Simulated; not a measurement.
# Two runs on Cu

The cell is COD entry 5000216, as deposited and not checked against the literature; nothing was relaxed.

First run: DFT, r2SCAN, all-electron LAPW, scalar-relativistic.

Command: `dft run input.yaml --threads 1 --pin off --max-ram 2048MiB --backend cpu --events-out ev --progress --plain --runs-dir out` The run took about 31 s on 1 thread of a shared machine.

```yaml
crystal:
  lattice:
    - [0.0, 1.8075, 1.8075]
    - [1.8075, 0.0, 1.8075]
    - [1.8075, 1.8075, 0.0]
  atoms:
    - { symbol: Cu, position: [0.0, 0.0, 0.0] }
kpoints:
  mp_grid: { grid: [19, 19, 19] }
  band_path:
    path:
      - [0.0, 0.0, 0.0]
      - [0.5, 0.0, 0.5]
      - [0.625, 0.25, 0.625]
      - [0.375, 0.375, 0.75]
      - [0.0, 0.0, 0.0]
      - [0.5, 0.5, 0.5]
      - [0.5, 0.25, 0.75]
      - [0.5, 0.0, 0.5]
    npoints: 5
scf:
  occupations: { method: fermi_dirac, width: 0.08 }
hamiltonian:
  xc: r2scan
  pseudopotentials: { kind: all_electron, lapw: { basis_error: 0.00025 } }
output:
  forces: true
  stress: true
  eigenvalues: true
```

Result: converged; pressure -4.92 GPa; 7 SCF iterations.

The input is then changed:

```diff
@@ -7,5 +7,5 @@
     - { symbol: Cu, position: [0.0, 0.0, 0.0] }
 kpoints:
-  mp_grid: { grid: [19, 19, 19] }
+  mp_grid: { grid: [19, 19, 19], shift: [0.5, 0.5, 0.5] }
   band_path:
     path:
@@ -20,8 +20,9 @@
     npoints: 5
 scf:
-  occupations: { method: fermi_dirac, width: 0.08 }
+  occupations: { method: methfessel_paxton, width: 0.01 }
 hamiltonian:
   xc: r2scan
   pseudopotentials: { kind: all_electron, lapw: { basis_error: 0.00025 } }
+  hubbard: { sites: [{ species: Cu, l: d, u_eff: 5.0 }], double_counting: fll }
 output:
   forces: true
```

Question: Predict the outcome of the changed run.

Answer: It converged; pressure -2.44 GPa; 7 SCF iterations.

The results part of its log:

```
SCF 1 converged in 7 iterations: F = -45041.386883 eV  dr2 = 7.68e-11
NSCF: frozen V_eff on 36 k-points
SCF converged after 7 iterations
Stability not checked: this state was not tested for a lower state beside it, because cold or Methfessel-Paxton smearing, or corrected tetrahedra, fill the levels in a way that the test cannot read (fill_not_monotonic; see scf.lower_state_search)
Free energy (F): -45041.386883 eV
Harris-Foulkes:  -45041.386883 eV  (|F-HF|=2.84e-9)
Internal energy: -45041.386885 eV  (E = F + TS)
E sigma→0 (E₀):  -45041.386883 eV
Entropy (-TS):   0.000002 eV (0.002 meV/atom)
Fermi energy:    16.076752 eV
--- Per-component energies (eV) ---
  E_band       = -404.429717
  E_kinetic    = 45814.363459
  E_xc         = -1850.087738
  E_hubbard    = 0.303101  (on-site DFT+U / exact-exchange correction)
  E_vhub       = -24.086343  (the Hubbard potential's part of the band-sum identity)
  E_electrostatic = -89005.965707  (all electrons and nuclei)
  E_smearing   = 0.000002  (= −TS)
  E_closure    = 0.000000  (closes the sum)
  Σ components = -45041.386883   (vs F -45041.386883, Δ=0.00e0)
  Basis errors (estimates in eV, not in F): energy 1.0e-4 per atom: plane waves 9.2e-5 (6.0e-5 summed), levels above the bands 0.0e0, relativity 1.3e-7, radial functions 1.0e-5, core shells 1.8e-11; eigenvalues (radial functions only) 7.5e-7; not estimated: angular momenta, meshes, grids; target (lapw.basis_error) 2.5e-4; muffin-tin radii Cu 1.278 Å
--- Forces (eV/Å), atoms counted from 1 ---
  atom   1  Cu     0.00000000     0.00000000    -0.00000000
  max |Σ_I F_I| component: 1.44e-32 eV/Å
--- Stress (GPa, compression-positive) ---
       -2.442830       0.022433       0.022433
        0.022433      -2.442830       0.022433
        0.022433       0.022433      -2.442830
  P = ⅓ Tr σ = -2.4428 GPa (-24.428 kbar)
--- Band table (eV; the first three rows and the last of 670) ---
  k-point 0: bands = ["-99.4703", "-55.2528", "-55.2528", "-55.2526", "6.8194", "11.3040", "11.3146", "11.3146", "12.1287", "12.1287", "39.6730", "42.2531", "42.7047", "42.7047"]
  k-point 1: bands = ["-99.4698", "-55.2570", "-55.2534", "-55.2531", "6.9583", "11.2699", "11.3391", "11.3464", "12.1042", "12.1321", "38.9443", "40.8603", "41.8699", "42.8962"]
  k-point 2: bands = ["-99.4687", "-55.2667", "-55.2551", "-55.2544", "7.2973", "11.2023", "11.3961", "11.4040", "12.0724", "12.1303", "36.6276", "39.9478", "41.4532", "42.4675"]
  k-point 669: bands = ["-99.4665", "-55.3633", "-55.2694", "-55.2694", "9.3495", "11.2409", "11.2409", "12.7554", "12.7554", "15.4017", "20.3363", "38.2531", "39.5772", "39.5772"]
Occupation matrices written to <dir>
```
